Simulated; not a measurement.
# A crystal of composition AsS at more than one level of theory

Plane-wave PAW calculations, scalar-relativistic unless spin-orbit coupling is named; Γ-centred meshes, relaxations with the symmetry kept. Pressure is positive in compression. No spin polarisation at the first level.

Settings: cutoff 420 eV, Γ-centred mesh 4×4×4 on the computed 16-atom cell, Gaussian smearing of 0.02 eV; no spin polarisation.

Structure relaxed with PBE+D3(BJ):

```
CELL_PARAMETERS angstrom
4.97250 -4.29225 -0.08153
4.97250 4.29225 -0.08153
-2.06894 0.00000 8.88206
ATOMIC_POSITIONS crystal
As 0.18919 0.77561 0.05305
As 0.22439 0.81081 0.44695
As 0.81081 0.22439 0.94695
As 0.77561 0.18919 0.55305
As 0.25322 0.40595 0.13551
As 0.59405 0.74678 0.36449
As 0.74678 0.59405 0.86449
As 0.40595 0.25322 0.63551
S 0.04169 0.95831 0.25000
S 0.95831 0.04169 0.75000
S 0.58889 0.41111 0.25000
S 0.41111 0.58889 0.75000
S 0.12403 0.49030 0.35416
S 0.50970 0.87597 0.14584
S 0.87597 0.50970 0.64584
S 0.49030 0.12403 0.85416
```

| level | cell | cutoff (eV) | k mesh | primitive cell | V (Å³/atom) | P (GPa; residual where relaxed) | gap on mesh (eV) |
| --- | --- | --- | --- | --- | --- | --- | --- |
| PBE+D3(BJ) | relaxed | 420 | 4×4×4 | a = 6.57 Å, b = 6.57 Å, c = 9.12 Å, α = 100.59°, β = 100.59°, γ = 81.59° | 23.6 | -0.02 | 1.32 |
| PBE | relaxed | 420 | 4×4×4 | a = 7.27 Å, b = 7.27 Å, c = 10.35 Å, α = 99.32°, β = 99.32°, γ = 79.38° | 32.8 | -0.02 | 2.16 |

The volumes differ by 39 %: in a crystal of weakly bound units the cell follows the treatment of dispersion, and a level without it swells.

Cost: 2 runs of about 36 core-minutes in all, on Arm Neoverse V2 (shared hosts).